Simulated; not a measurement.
The system is CuCl2.

```
Cu Cl
1.0
     4.52065    0.00000    0.00000
     0.00000    4.52065    0.00000
     0.00000    0.00000    4.31771
Cu Cl
1 2
Direct
  0.00000 0.00000 0.00000
  0.00000 0.50000 0.00000
  0.50000 0.00000 0.00000
```

Measurements of this composition are mostly on another form, of space group No. 12.

Base run:

* Program: an electronic-structure code
* Functional: r2SCAN
* Potentials or basis: all-electron LAPW, scalar-relativistic
* Cutoff: 284 eV (chosen from the basis error)
* Basis error allowed: 0.002 eV/atom
* k mesh: 6 × 6 × 6
* Occupations: fermi-dirac, width 0.05 eV
* Spin: no spin polarisation

Its results: pressure -0.8 GPa.

Task: The run is repeated on the same cell with these changes: functional from r2SCAN to LDA. What comes out?

Result: Pressure -3.3 GPa.

Caveats: an odd number of electrons without spin polarisation forces a metal; a magnetic or distorted state may lie lower; the run has no spin polarisation.

Wall time of the runs with 3 atoms in the input: LDA band structure, 14 s; r2SCAN band structure, 17 s. They ran on 2 threads of Intel Xeon Platinum 8488C (Sapphire Rapids). The times give a sense of scale, and aren't a controlled comparison. The hosts were shared with other jobs. The program was a development build.
